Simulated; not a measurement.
## How much do the gradients of KAlH4 depend on the method?

Cell: a Materials Project structure (computed, not necessarily an observed phase), its atoms then relaxed with PBE in this cell.

```cif
data_KAlH4
_symmetry_space_group_name_H-M 'Pnma'
_symmetry_Int_Tables_number 62
_cell_length_a 8.7681
_cell_length_b 5.7201
_cell_length_c 7.2713
_cell_angle_alpha 90.000
_cell_angle_beta 90.000
_cell_angle_gamma 90.000
loop_
_atom_site_label
_atom_site_type_symbol
_atom_site_symmetry_multiplicity
_atom_site_Wyckoff_symbol
_atom_site_fract_x
_atom_site_fract_y
_atom_site_fract_z
K K 4 c 0.8242 0.7500 0.8352
Al Al 4 c 0.5703 0.2500 0.8206
H9 H 8 d 0.9201 0.9799 0.1876
H17 H 4 c 0.7178 0.2500 0.9570
H21 H 4 c 0.0900 0.7500 0.4333
```

One atom of each set is listed.

First run. Method: Kohn–Sham DFT, PBE, plane waves and PAW, scalar-relativistic, 420 eV cutoff, Γ-centred 3×5×4 k-points, Fermi–Dirac smearing 0.02 eV.

```json
{"site": "K", "V_zz (10²¹ V/m²)": "-0.60", "η": "0.64"}
{"site": "Al", "V_zz (10²¹ V/m²)": "-0.38", "η": "0.66"}
{"site": "H9", "V_zz (10²¹ V/m²)": "0.85", "η": "0.04"}
{"site": "H17", "V_zz (10²¹ V/m²)": "0.87", "η": "0.03"}
{"site": "H21", "V_zz (10²¹ V/m²)": "0.99", "η": "0.00"}
```

Second run. The same atoms and settings, except that the functional is r2SCAN and the cutoff is 500 eV.

(1) What does the second run give?

Answers

(1) 

```json
{"site": "K", "V_zz": "-0.68", "η": "0.62", "change of V_zz": "-0.08"}
{"site": "Al", "V_zz": "-0.36", "η": "0.65", "change of V_zz": "+0.02"}
{"site": "H9", "V_zz": "0.85", "η": "0.04", "change of V_zz": "0.00"}
{"site": "H17", "V_zz": "0.87", "η": "0.04", "change of V_zz": "0.00"}
{"site": "H21", "V_zz": "0.99", "η": "0.00", "change of V_zz": "0.00"}
```

The largest change of V_zz is on K, from -0.60 to -0.68. In per cent, |V_zz| changes by +14 on K, 0 on H (all sites that start above 0.5).

For the second run: With these PAW files V_zz is typically within 2 to 3 % of all-electron values, but misses above 10 % occur on Al.

Cost: of two timed runs behind this (inputs of 24 atoms), the shorter took 7.5 s of wall time and the longer 7.9 s, on 4 threads of Intel Xeon 6975P-C (Granite Rapids). Launch command: `dft run input.yaml --threads 4 --pin off --max-ram 8192MiB --backend cpu --events-out ev --progress --plain --runs-dir out`. The hosts were shared with other jobs. The program was a development build.
